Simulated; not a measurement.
# Sn2Ir (Fm-3m): convergence with wavefunction cutoff

Aim: find how far wavefunction cutoff must go before the results for Sn2Ir settle, at r2SCAN. This setting moves, with any that are tied to it; all else stays.

Program: an electronic-structure code. These are calculated values, not measurements. Logs are shortened: lines on timing, memory, paths and dates and some standing lists are left out, and cuts for length are marked.

## Step 1: The structure

The structure is cubic, space group Fm-3m (No. 225). Conventional cell: a = 6.338 Å, b = 6.338 Å, c = 6.338 Å, α = 90.00°, β = 90.00°, γ = 90.00°. Ir (site symmetry m-3m) has 8 Sn at 2.74 Å as nearest neighbours. Sn (site symmetry -43m) has 4 Ir at 2.74 Å as nearest neighbours.

## Step 2: With wavefunction cutoff 200 eV

The input, input.yaml:

```yaml
crystal:
  lattice:
    - [0.0, 3.169, 3.169]
    - [3.169, 0.0, 3.169]
    - [3.169, 3.169, 0.0]
  atoms:
    - { symbol: Ir, position: [0.0, 0.0, 0.0] }
    - { symbol: Sn, position: [0.75, 0.75, 0.75] }
    - { symbol: Sn, position: [0.25, 0.25, 0.25] }
hamiltonian:
  xc: r2scan
  pseudopotentials: { kind: paw }
kpoints:
  mp_grid: { grid: [6, 6, 6] }
scf:
  occupations: { method: fermi_dirac, width: 0.05 }
output:
  forces: true
  stress: true
  eigenvalues: true
basis:
  ecutwfc: "200 eV"
```

Potentials or basis: built-in PAW.

On the command line:

```console
$ dft run input.yaml --threads 2 --pin off --max-ram 5632MiB --backend cpu --events-out ev --progress --plain --runs-dir out
```

Standard output:

```text
Warning: basis.ecutwfc = 200 eV is below the records' recommended 500 eV, and the density's cutoff is lower with it unless basis.ecutrho_ratio is high enough to keep the records' density cutoff: compare with a run at a higher cutoff
Warning: RAYON_NUM_THREADS=2 ignored (pool sized by the plan → 2); use --threads N
Engine: dft, aarch64-unknown-linux-gnu
Pseudopotentials: kind: paw
Pseudopotential: Ir, paw, valence charge 17, recommended cutoff 500 eV (meta_gga), Ir.paw
Pseudopotential: Sn, paw, valence charge 14, recommended cutoff 500 eV (meta_gga), Sn.paw
Functional definition: r2SCAN
  parameter k0 = 0.174
  parameter k1 = 0.065
  parameter a1 = 4.9479
  exchange = r2scan_x(k0 = k0, k1 = k1, a1 = a1)
  correlation = r2scan_c
Crystal: 3 atoms, lattice volume = 63.650 Å³
Basis set: ecut = 200 eV, 411 PW (Γ), exchange–correlation on 96×96×96 points (64 copies of the dense FFT grid, shifted against one another)
Bands: 27, of which v1, the nominal top of the filled ones, is band 23 counted from 1 (22 counted from 0)
Symmetry: 48 space group operations
Space group: Fm-3m (ITA 225), of the structure as read, at distance tolerance 4.0e-5 Å
k-points: 16 of 216
Non-local potential: Ir, projectors of the file, l = 0: 3, l = 1: 2, l = 2: 2, l = 3: 1
Non-local potential: Sn, projectors of the file, l = 0: 2, l = 1: 2, l = 2: 2, l = 3: 2
PAW form: soft (Blöchl's): semilocal exchange-correlation on the pseudo side does not see the compensation charge
PAW frozen core: Ir, regenerated for the run's functional (the file was generated under x = pbe(κ = 0.804, μ = 0.2195149727645171), c = pbe(β = 0.06672455060314922))
PAW frozen core: Sn, regenerated for the run's functional (the file was generated under x = pbe(κ = 0.804, μ = 0.2195149727645171), c = pbe(β = 0.06672455060314922))
PAW one-centre angular grid: Ir, 590 points (default); XC on 160 Gauss nodes
PAW one-centre angular grid: Sn, 590 points (default); XC on 249 of its mesh's 2787 points in the sphere
Initial density: superposition of atomic densities (neutral atoms: chi_scale 0, normalization atom), corrected by the library's trained network
Initial wavefunctions: pseudopotential atomic-orbital guess
Functional: x = r2scan, c = r2scan; τ floored in thin density (d = 2e-4 eV/Å³)
SCF iter   1: F=—  HF=-24006.621626 eV  |F-HF|=—  |Δ(HF+E_count)|=         —  Δρ=8.68e-2  dr2=2.58e0  dr2_τ=1.40e0  ethr=1.77e-3  ⟨swp⟩=5.6  Hψ=1707  notcnv=0
preconditioner: auto → none  [insulator: Δε(μ)=0.220 eV  Ē_g=17.784 eV  σ=0.050 eV  W_gap=0.79  n_scr=14 (ndim 8)  ℏωp=28.3 eV  f_vac=0.035  D(μ)=0.88/eV (n_scr^D=0)  ε∞_Penn≈3.5]
SCF iter   2: F=—  HF=-24005.934422 eV  |F-HF|=—  |Δ(HF+E_count)|=   6.87e-1  Δρ=4.45e-2  dr2=1.54e0  dr2_τ=2.14e-1  ethr=1.77e-3  ⟨swp⟩=2.3  Hψ=999  notcnv=0  defer=1
preconditioner: auto → LDOS  [metal: Δε(μ)=0.094 eV  Ē_g=18.233 eV  σ=0.050 eV  W_gap=0.40  n_scr=14 (ndim 8)  ℏωp=28.3 eV  f_vac=0.033  D(μ)=1.73/eV (n_scr^D=14)  β→1.0]
SCF iter   3: F=—  HF=-24005.650503 eV  |F-HF|=—  |Δ(HF+E_count)|=   2.84e-1  Δρ=1.16e-2  dr2=9.02e-2  dr2_τ=1.08e-2  ethr=1.77e-3  ⟨swp⟩=2.2  Hψ=683  notcnv=0  defer=1
SCF iter   4: F=—  HF=-24005.646853 eV  |F-HF|=—  |Δ(HF+E_count)|=   3.65e-3  Δρ=1.78e-3  dr2=3.14e-3  dr2_τ=2.85e-4  ethr=2.01e-4  ⟨swp⟩=2.0  Hψ=587  notcnv=0  defer=2
SCF iter   5: F=—  HF=-24005.646339 eV  |F-HF|=—  |Δ(HF+E_count)|=   5.14e-4  Δρ=2.91e-4  dr2=2.35e-5  dr2_τ=1.79e-6  ethr=6.99e-6  ⟨swp⟩=2.0  Hψ=564  notcnv=0  defer=2
SCF iter   6: F=—  HF=-24005.646364 eV  |F-HF|=—  |Δ(HF+E_count)|=   2.47e-5  Δρ=6.26e-5  dr2=4.36e-6  dr2_τ=3.28e-7  ethr=5.22e-8  ⟨swp⟩=3.0  Hψ=781  notcnv=0  defer=2
SCF iter   7: F=-24005.646363 eV  HF=-24005.646363 eV  |F-HF|=4.87e-9  |Δ(HF+E_count)|=   4.52e-7  Δρ=6.60e-6  dr2=2.46e-8  dr2_τ=2.24e-9  ethr=2.22e-10  ⟨swp⟩=4.6  Hψ=1800  notcnv=0
SCF 1 converged in 7 iterations: F = -24005.646363 eV  dr2 = 2.46e-8
SCF converged after 7 iterations
Free energy (F): -24005.646363 eV
Harris-Foulkes:  -24005.646363 eV  (|F-HF|=4.87e-9)
Internal energy: -24005.629030 eV  (E = F + TS)
E sigma→0 (E₀):  -24005.637697 eV
Entropy (-TS):   -0.017333 eV (-5.778 meV/atom)
Fermi energy:    14.861242 eV
--- Per-component energies (eV) ---
  E_band       = -367.742169
  E_kinetic    = 1052.384150
  E_local      = -3219.020699  (includes V_loc(G=0)·N_el)
  E_nonlocal   = -30.796827
  E_hartree    = 1655.876686
  E_xc         = -1013.897278
  E_vxc        = -554.773316  (∫ρ·V_xc dr)
  E_paw        = -17551.964617  (= ΣΔE_a)
  E_vpaw       = -961.913863  (= ΣTr[D̂ρ^β])
  E_aug_tail   = 0.002048  (compensation charges beyond the density's cutoff)
  E_vtau       = 34.617704  (kinetic-family band-sum trace: ∫τ·v_τ [+ j·A + Jᵃ·Aᵃ] dr)
  E_ewald      = -4899.366238
  E_core_change = 1.153746  (= ΣΔE_core)
  E_smearing   = -0.017333  (= −TS)
  E_closure    = 0.000000  (closes the sum)
  Σ components = -24005.646363   (vs F -24005.646363, Δ=0.00e0)
--- Forces (eV/Å), atoms counted from 1 ---
  atom   1  Ir    -0.00000000     0.00000000    -0.00000000
  atom   2  Sn     0.00000000    -0.00000000    -0.00000000
  atom   3  Sn     0.00000000     0.00000000    -0.00000000
  max |Σ_I F_I| component: 7.40e-17 eV/Å
--- Stress (GPa, compression-positive) ---
       -2.345634      -0.000000      -0.000000
       -0.000000      -2.345634       0.000000
        0.000000       0.000000      -2.345634
  P = ⅓ Tr σ = -2.3456 GPa (-23.456 kbar)
--- Band table (eV; the first three rows and the last of 16) ---
  k-point 0: bands = ["-81.3356", "-36.3944", "-36.3944", "-36.3944", "-8.6796", "-8.6796", "-8.4844", "-8.4844", "-8.4844", "-8.2488", "-8.2488", "-8.2035", "-8.2035", "-8.2035", "2.6844", "10.2602", "10.2602", "10.2602", "12.4562", "12.4562", "12.5770", "18.6671", "18.6671", "18.6671", "18.9717", "18.9717", "18.9717"]
  k-point 1: bands = ["-81.3180", "-36.2949", "-36.2949", "-36.2522", "-8.6346", "-8.6346", "-8.3838", "-8.3613", "-8.3613", "-8.3070", "-8.1593", "-8.1593", "-7.8880", "-7.8880", "3.0502", "9.1796", "10.4908", "10.4908", "12.4982", "12.4982", "13.7955", "15.6186", "17.2918", "17.2918", "18.7268", "19.3452", "19.3452"]
  k-point 2: bands = ["-81.3317", "-36.5014", "-36.3201", "-36.3201", "-8.5639", "-8.5639", "-8.5460", "-8.4393", "-8.4393", "-8.2950", "-8.2467", "-8.2467", "-8.2341", "-8.2341", "4.0686", "7.5389", "10.8144", "10.8144", "12.3138", "12.3138", "12.6365", "15.6610", "15.6610", "15.7807", "17.7777", "19.2947", "19.2947"]
  k-point 15: bands = ["-81.3327", "-36.4508", "-36.3578", "-36.3478", "-8.7046", "-8.4945", "-8.4458", "-8.4240", "-8.4151", "-8.3756", "-8.3450", "-8.3208", "-8.3090", "-7.9406", "6.4587", "7.1070", "8.5426", "10.2723", "12.1243", "12.1822", "12.2025", "12.6078", "13.6973", "17.2121", "19.4656", "20.0828", "22.6213"]
```

Wall time 1.2 s (2 threads of Arm Neoverse V1, shared host); peak memory 0.34 GiB.

What came out:

* Free energy: -24005.6464 eV
* Pressure: -2.3 GPa
* Band gap on the k mesh: none (metal or under the smearing width)

## Step 3: With wavefunction cutoff 250 eV

input.yaml, as its differences from that of step 2:

```diff
@@ -21,2 +21,2 @@
 basis:
-  ecutwfc: "200 eV"
+  ecutwfc: "250 eV"
```

Potentials or basis: built-in PAW.

On the command line:

```console
$ dft run input.yaml --threads 2 --pin off --max-ram 5632MiB --backend cpu --events-out ev --progress --plain --runs-dir out
```

It took 1.2 s on 2 threads of Arm Neoverse V1, shared host; peak memory 0.34 GiB.

Results:

- Free energy: -24023.9322 eV
- Pressure: 4.0 GPa
- Band gap on the k mesh: none (metal or under the smearing width)

## Step 4: With wavefunction cutoff 300 eV

input.yaml, as its differences from that of step 3:

```diff
@@ -21,2 +21,2 @@
 basis:
-  ecutwfc: "250 eV"
+  ecutwfc: "300 eV"
```

On the command line:

```console
$ dft run input.yaml --threads 2 --pin off --max-ram 5632MiB --backend cpu --events-out ev --progress --plain --runs-dir out
```

Wall time 1.6 s (2 threads of Arm Neoverse V1, shared host); peak memory 0.38 GiB.

What came out:

* Free energy: -24026.6087 eV
* Pressure: 2.2 GPa
* Band gap on the k mesh: none (metal or under the smearing width)

## Step 5: With wavefunction cutoff 350 eV

input.yaml, as its differences from that of step 4:

```diff
@@ -21,2 +21,2 @@
 basis:
-  ecutwfc: "300 eV"
+  ecutwfc: "350 eV"
```

On the command line:

```console
$ dft run input.yaml --threads 2 --pin off --max-ram 5632MiB --backend cpu --events-out ev --progress --plain --runs-dir out
```

Wall time 1.7 s (2 threads of Arm Neoverse V1, shared host); peak memory 0.42 GiB.

Results:

- Free energy: -24026.8672 eV
- Pressure: 1.9 GPa
- Band gap on the k mesh: none (metal or under the smearing width)

## Step 6: With wavefunction cutoff 400 eV

input.yaml, as its differences from that of step 5:

```diff
@@ -21,2 +21,2 @@
 basis:
-  ecutwfc: "350 eV"
+  ecutwfc: "400 eV"
```

Potentials or basis: built-in PAW.

On the command line:

```console
$ dft run input.yaml --threads 2 --pin off --max-ram 5632MiB --backend cpu --events-out ev --progress --plain --runs-dir out
```

It took 1.9 s on 2 threads of Arm Neoverse V1, shared host; peak memory 0.43 GiB.

It converged, with:

- Free energy: -24026.8901 eV
- Pressure: 1.8 GPa
- Band gap on the k mesh: none (metal or under the smearing width)

## Step 7: With wavefunction cutoff 450 eV

input.yaml, as its differences from that of step 6:

```diff
@@ -21,2 +21,2 @@
 basis:
-  ecutwfc: "400 eV"
+  ecutwfc: "450 eV"
```

On the command line:

```console
$ dft run input.yaml --threads 2 --pin off --max-ram 5632MiB --backend cpu --events-out ev --progress --plain --runs-dir out
```

Wall time 2.4 s (2 threads of Arm Neoverse V1, shared host); peak memory 0.47 GiB.

It converged, with:

* Free energy: -24026.8979 eV
* Pressure: 1.8 GPa
* Band gap on the k mesh: none (metal or under the smearing width)

## Step 8: With wavefunction cutoff 500 eV

input.yaml, as its differences from that of step 7:

```diff
@@ -21,2 +21,2 @@
 basis:
-  ecutwfc: "450 eV"
+  ecutwfc: "500 eV"
```

On the command line:

```console
$ dft run input.yaml --threads 2 --pin off --max-ram 5632MiB --backend cpu --events-out ev --progress --plain --runs-dir out
```

Wall time 2.9 s (2 threads of Arm Neoverse V1, shared host); peak memory 0.54 GiB.

It converged, with:

- Free energy: -24026.9015 eV
- Pressure: 1.8 GPa
- Band gap on the k mesh: none (metal or under the smearing width)

## Step 9: With wavefunction cutoff 600 eV

input.yaml, as its differences from that of step 8:

```diff
@@ -21,2 +21,2 @@
 basis:
-  ecutwfc: "500 eV"
+  ecutwfc: "600 eV"
```

Potentials or basis: built-in PAW.

On the command line:

```console
$ dft run input.yaml --threads 2 --pin off --max-ram 5632MiB --backend cpu --events-out ev --progress --plain --runs-dir out
```

Wall time 3.1 s (2 threads of Arm Neoverse V1, shared host); peak memory 0.56 GiB.

The run converged. Its results:

| Property | Result |
| --- | --- |
| Free energy | -24026.9035 eV |
| Pressure | 1.8 GPa |
| Band gap on the k mesh | none (metal or under the smearing width) |

## Step 10: With wavefunction cutoff 800 eV

input.yaml, as its differences from that of step 9:

```diff
@@ -21,2 +21,2 @@
 basis:
-  ecutwfc: "600 eV"
+  ecutwfc: "800 eV"
```

On the command line:

```console
$ dft run input.yaml --threads 2 --pin off --max-ram 5632MiB --backend cpu --events-out ev --progress --plain --runs-dir out
```

Run time: 4.6 s. Hardware: 2 threads of Arm Neoverse V1, shared host; peak memory 0.81 GiB.

The run converged. Its results:

- Free energy: -24026.9068 eV
- Pressure: 1.8 GPa
- Band gap on the k mesh: none (metal or under the smearing width)

## Step 11: Summary

```csv
wavefunction cutoff,"energy less the tightest run, at zero smearing (meV/atom)",pressure (GPa),SCF cycles,CPU time (s),peak memory (GiB)
200 eV,7087.70,-2.35,7,2.2,0.34
250 eV,991.78,3.99,7,2.2,0.34
300 eV,99.41,2.16,6,2.9,0.38
350 eV,13.22,1.93,6,3.2,0.42
400 eV,5.58,1.84,6,3.5,0.43
450 eV,2.97,1.81,6,4.5,0.47
500 eV,1.76,1.80,6,5.5,0.54
600 eV,1.12,1.80,6,6,0.56
800 eV,0.00,1.79,6,8.9,0.81
```

Against the tightest run, the pressure stays within 0.1 GPa from 400 eV on. Not settled before the last step: the energy (to 1 meV/atom). The tightest run that finished is the yardstick and may itself not be fully converged.

Caveats: the PAW data sets come from PBE, with cores solved anew for the run's functional, which leaves a small shift of forces and pressure.
